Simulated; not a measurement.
ZrPt₃: enthalpy against pressure

ZrPt₃, Pm-3m, a = 3.997 Å. The structure is a COD entry; whether it is the stable form wasn't checked. The program: PBEsol, PAW, 420 eV, Γ-centred 10×10×10 mesh on 4 atoms, Gaussian smearing 0.10 eV; no spin polarisation. Cell and atoms are relaxed at each pressure, and no other structure is tried, so the rows at high pressure may lie past a change of phase. y is the enthalpy over the state at zero pressure; there V0 = 15.964 Å³/atom. The pressures are the targets, met within 0.07 GPa.

| P (GPa) | y (eV/atom) |
| --- | --- |
| -3.0 | -0.3007 |
| 0.0 | 0.0000 |
| 3.0 | 0.2971 |
| 8.0 | 0.7850 |
| 15.0 | 1.4541 |
| 30.0 | ? |
| 60.0 | 5.4660 |

**Question.** Fit y = c1 P + c2 P² + c3 P³ to the other rows, say what c1 and c2 mean, and predict the missing value.

**Answer.** Least squares on the rows shown. y = 0.099612 P − 0.00019051 P² + 8.1069×10⁻⁷ P³. Since dH/dP = V, c1 is V0: 0.099612 eV/GPa × 160.2 = 15.958 Å³ against 15.964; c2 = −V0/(2B0) gives B0 = 261 GPa, where a Birch–Murnaghan fit to the volumes of the same runs (not shown) gives 250 GPa: a cubic over this range folds the higher terms into c2. At P = 30.0 the fit asked for gives 2.8388 eV/atom. The run gave 2.8411 eV/atom, so the fit is 0.0023 eV/atom too low, 0.04 % of the span of the series, against an rms of 0.00008 eV/atom on the fitted rows. With a term in P⁴ added, a fit to the same known rows predicts 2.8419 eV/atom, so most of the miss is curvature that the known rows already hold.

The mesh isn't the same in all rows (10×10×10, 12×12×12). Spin–orbit coupling is left out, which can shift energies with elements as heavy as these.

Time and hardware: 7 of the runs behind this (inputs of 4 atoms) took 26 to 39 s of wall time each (median 35 s), on one thread of Arm Neoverse V1 or Arm Neoverse V2. Among them: PBEsol cell relaxation, 35 s. Launch command: `dft run input.yaml --threads 1 --pin off --max-ram 2560MiB --backend cpu --events-out ev --progress --plain --runs-dir out`. The hosts were shared, so the times are rough. The program was a development build.
